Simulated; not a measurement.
## Property card for YTe

All numbers below come from DFT PBEsol, scalar-relativistic, plane waves, PAW.

Settings: cutoff 420 eV, Γ-centred mesh 12×12×12 on the computed 2-atom cell, Gaussian smearing of 0.10 eV; no spin polarisation.

The structure is relaxed at this level of theory with its symmetry kept. Whether it is the stable form of this composition wasn't checked.

```
CELL_PARAMETERS angstrom
0.00000 3.04000 3.04000
3.04000 0.00000 3.04000
3.04000 3.04000 0.00000
ATOMIC_POSITIONS crystal
Y 0.50000 0.50000 0.50000
Te 0.00000 0.00000 0.00000
```

**Question.** Formation energy from the elements' standard states (uncorrected)?

**Answer.** -1.380 eV/atom.

**Question.** Density of states at the Fermi level?

**Answer.** 1.15 states/eV per cell.

**Question.** Löwdin character within 0.5 eV of the Fermi level?

**Answer.** Y 4d 82 %, Te 5p 8 %, unprojected 6 %.

**Question.** Bulk modulus?

**Answer.** 69 GPa.

**Question.** Its pressure derivative?

**Answer.** 4.3.

**Question.** Bader charges (e)?

**Answer.** Y (1 in the cell) 1.50, Te (1 in the cell) -1.50.

Spin-orbit coupling is left out, which matters for the bands of heavy elements.

Cost: 9 runs of about 1 core-minutes in all, on Arm Neoverse V1 (shared hosts).